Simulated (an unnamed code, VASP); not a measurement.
**HgS: VASP and the unnamed code over several settings**

```xyz
2
Lattice="0.0000 2.8275 2.8275 2.8275 0.0000 2.8275 2.8275 2.8275 0.0000" Properties=species:S:1:pos:R:3 pbc="T T T"
Hg    0.0000    0.0000    0.0000
S     2.8275    2.8275    2.8275
```

Change from the starting cell: volume scaled by 1.04.

Single points on this cell with VASP 6.6.1 and the unnamed code. Each row is one pair of runs. Alike in all rows: spin: off; k mesh: 8 × 8 × 8; smearing: fermi-dirac, width 0.05 eV; VASP's potentials, cutoff: VASP PAW PBE potentials, release 64 (Hg, S), 520 eV.

| level | unnamed code's potentials, cutoff | gap on the k mesh at the Fermi level (eV), VASP | gap on the k mesh at the Fermi level (eV), the unnamed code | pressure (GPa), VASP | pressure (GPa), the unnamed code |
| --- | --- | --- | --- | --- | --- |
| PBE | JTH PAW, 870 eV | none | none | -2.6 | -2.8 |
| PBE | unnamed-code PAW, 420 eV | none | none | -2.6 | -2.9 |
| PBE | PseudoDojo standard (PBE files), 898 eV | none | none | -2.6 | -3.0 |
| PBEsol | unnamed-code PAW, 420 eV | none | none | -6.6 | -6.9 |

Pressure (GPa): the two programs differ by at most 0.34.

A gap of «none» marks a metal or a gap that the smearing closes.

Caveats: the PAW data sets were made with another functional, which shifts forces and pressure a little (VASP); the PAW data sets come from PBE, with cores solved anew for the run's functional, which leaves a small shift of forces and pressure (unnamed code).

Wall times: PBE single point in the unnamed code (3 runs), 1.1 to 1.8 s each on 1 to 2 threads; PBEsol single point in the unnamed code, 3.4 s on one thread. They ran on various Arm Neoverse and Intel Xeon processors. The hosts were shared with other jobs. The unnamed code was a development build.
